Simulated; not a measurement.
**How far is PAW off for NbSb$_{2}$?**

```yaml
crystal:
  lattice:
    - [5.10900, -1.81500, 0.00000]
    - [5.10900, 1.81500, 0.00000]
    - [-4.16127, 0.00000, 7.19882]
  atoms:
    - { symbol: Nb, position: [0.15220, 0.15220, 0.19040] }
    - { symbol: Nb, position: [0.84780, 0.84780, 0.80960] }
    - { symbol: Sb, position: [0.40520, 0.40520, 0.11280] }
    - { symbol: Sb, position: [0.59480, 0.59480, 0.88720] }
    - { symbol: Sb, position: [0.85260, 0.85260, 0.46540] }
    - { symbol: Sb, position: [0.14740, 0.14740, 0.53460] }
```

Atom numbers follow the list: Nb1, Nb2, Sb3, Sb4, Sb5, Sb6.

The cell is a measured one (Crystallography Open Database entry 2009932); the temperature and pressure of the measurement aren't taken into account, and nothing was relaxed.

No spin–orbit coupling, which matters for the heavy atoms here.

Methods: DFT, PBE, PAW with the program's default frozen-core files, scalar-relativistic; DFT, PBE, all-electron PAW with datasets made for the crystal, scalar-relativistic; DFT, PBE, all-electron LAPW, scalar-relativistic.

For PAW: a Γ-centred 10×10×5 k mesh, Fermi–Dirac smearing of 0.05 eV, cutoff 420 eV, no spin polarisation. The crystal-made all-electron datasets (AE datasets) take a cutoff of 260 eV at this cell. LAPW targets a basis error of 1 meV/atom. The runs share mesh, smearing and spin set-up. Plane-wave (PAW) pressures include the program's estimate of the Pulay term.

Stress and pressure are positive in compression.

No spin–orbit coupling: at heavy atoms the gradients can be off by tens of per cent for that reason.

In a metal, gradients converge slowly with the k mesh: the values move by tens of per cent from one mesh to another, at times in sign, so only the comparison on one mesh counts.

Levels count from the Fermi level.

```tsv
quantity	PAW	AE datasets	LAPW
pressure (GPa)	3.96	3.96	3.96
stress xx (GPa)	4.65	4.65	4.65
stress yy (GPa)	3.33	3.33	3.33
stress zz (GPa)	3.90	3.90	3.90
force on Nb1, z (eV/Å)	-0.039	-0.038	-0.038
force on Sb3, z (eV/Å)	0.061	0.061	0.061
force on Sb5, x (eV/Å)	-0.108	-0.108	-0.108
highest filled level at M2 (eV)	-0.518	-0.518	-0.518
lowest empty level at M2 (eV)	0.050	0.050	0.050
highest filled level at C2 (eV)	-1.012	-1.012	-1.012
lowest empty level at C2 (eV)	0.644	0.645	0.645
highest filled level at Y2 (eV)	-0.270	-0.269	-0.269
lowest empty level at Y2 (eV)	0.010	0.010	0.010
field gradient Vzz at Nb1 (10²¹ V/m²)	?	-6.58	–
field gradient Vzz at Sb3 (10²¹ V/m²)	?	?	–
field gradient Vzz at Sb5 (10²¹ V/m²)	-20.92	-20.97	–
```

(1) Fill in "PAW" for the row "field gradient Vzz at Nb1 (10²¹ V/m²)".

(2) Give the missing entry: row "field gradient Vzz at Sb3 (10²¹ V/m²)", column "AE datasets".

(3) Fill in "PAW" for the row "field gradient Vzz at Sb3 (10²¹ V/m²)".

Answers

(1) -6.46.

(2) -9.10.

(3) -9.00.

Time and hardware: 3 timed runs behind this (inputs of 6 atoms) took 46 s to 3.8 min of wall time each, on 2 threads (processor not recorded). The program was a development build.
